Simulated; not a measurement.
## Levels at Γ against strain in NaYS$_{2}$

```
CELL_PARAMETERS angstrom
1.98020 1.14327 6.62233
-1.98020 1.14327 6.62233
0.00000 -2.28654 6.62233
ATOMIC_POSITIONS crystal
Na 0.00000 0.00000 0.00000
Y 0.50000 0.50000 0.50000
S 0.24260 0.24260 0.24260
S 0.75740 0.75740 0.75740
```

Atom numbers follow the list: Na1, Y2, S3, S4.

The cell comes from COD entry 2019542, which wasn't checked; take it as a given geometry.

Theory: DFT, LDA, all-electron LAPW, scalar-relativistic.

Settings: a Γ-centred 9×9×9 k mesh, Fermi–Dirac smearing of 0.03 eV, basis error target 1 meV/atom, no spin polarisation.

The strain is applied along the Cartesian axes of the cell as listed (the other components stay zero). Fractional coordinates are held (clamped ions).

Only quantities that a quadratic follows smoothly over the whole series are listed; rougher ones are left out.

| εzz | direct gap at Γ (eV) |
| --- | --- |
| -0.0200 | 3.360 |
| -0.0100 | 3.358 |
| 0.0000 | 3.355 |
| 0.0200 | 3.343 |

Fit the series and give the slopes at zero strain.

Least-squares fits y = p0 + p1 x + p2 x² to the rows give direct gap at Γ (eV): p1 = -0.422, p2 = -8.4.

One run, at εzz = 0.0100, is withheld. Predict its row.

The fits give 3.350; the run gave 3.350.

Run times: 5 timed runs behind this (inputs of 4 atoms) took 23 to 32 s of wall time each (median 25 s), on one thread of Intel Xeon 6975P-C (Granite Rapids). Launch command: `dft run input.yaml --threads 1 --pin off --max-ram 4096MiB --backend cpu --events-out ev --progress --plain --runs-dir out`. The hosts were shared, so the times are rough. The program was a development build.
